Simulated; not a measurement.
The same calculation of CaGe2, space group R-3m as a Python script and as an input file (the Python package of the program (0.2.0)).

Script `run_dfpt.py`:
```python
'''Zone-centre and zone-boundary phonons of CaGe2 by linear response.'''

from pathlib import Path
import warnings

import dft as az
import numpy as np

warnings.simplefilter('ignore', az.DeckWarning)

cage2 = (
    az.Lattice.of((1.98769, 1.14759, 5.24761), (-1.98769, 1.14759, 5.24761), (0.0, -2.29518, 5.24761))
    .atom('Ca', (0.0, 0.0, 0.0))
    .atom('Ge', (0.79852, 0.79852, 0.79852))
    .atom('Ge', (0.20148, 0.20148, 0.20148))
)

model = (
    cage2.calculation()
    .functional('pbesol')
    .basis(18 * az.Ha)
    .occupations(az.OccupationsMethod.GAUSSIAN, width=10 * az.meV)
    .mixing('broyden')
    .eigensolver('auto', mixed_precision=False)
    .scf(extra_bands=8, algorithm='density_mixing')
    .kpoints(10, 10, 10)
    .phonons('dfpt', points=[(0, 0, 0), (0.5, 0.5, 0)])
)
outcome = model.run(runs_dir='runs')
ph = outcome.phonons

for q in ph.qpoints:
    print('q =', np.round(q.q_frac, 3), '1/cm:', ' '.join(f'{w:.1f}' for w in q.omega_inv_cm))
```

Running `python run_dfpt.py` prints:
```text
q = [0. 0. 0.] 1/cm: -0.0 0.0 0.0 135.3 135.3 209.0 223.0 223.2 223.2
q = [0.5 0.5 0. ] 1/cm: 77.3 93.4 113.7 129.8 161.1 201.5 205.4 219.7 231.8
```

`input.yaml`:
```yaml
crystal:
  lattice:
    - [1.98769, 1.14759, 5.24761]
    - [-1.98769, 1.14759, 5.24761]
    - [0.0, -2.29518, 5.24761]
  atoms:
    - { symbol: Ca, position: [0.0, 0.0, 0.0] }
    - { symbol: Ge, position: [0.79852, 0.79852, 0.79852] }
    - { symbol: Ge, position: [0.20148, 0.20148, 0.20148] }
basis:
  ecutwfc: 489.804952427784
kpoints:
  mp_grid:
    grid: [10, 10, 10]
hamiltonian:
  xc: pbesol
scf:
  algorithm: density_mixing
  n_extra_bands: 8
  mixing:
    algorithm: broyden
  occupations:
    method: gaussian
    width: 0.01
  eigensolver:
    kind: auto
    mixed_precision: false
phonons:
  method: dfpt
  qpoints:
    - [0.0, 0.0, 0.0]
    - [0.5, 0.5, 0.0]
```

What to keep in mind:
- These settings explore the input space; cutoff and mesh may be short of convergence.
- The cell isn't relaxed first, so the values belong to this volume.
- The structure comes from a database of computed cells and needn't be a stable or known phase.
- The structure is taken as given; imaginary modes can come from an unrelaxed or unstable start. Phonons of metals also depend on mesh and smearing.
- Timing: 9.9 min on 1 thread of Intel(R) Xeon(R) Platinum 8488C (Sapphire Rapids), on a shared host, peak memory 1.7 GiB.
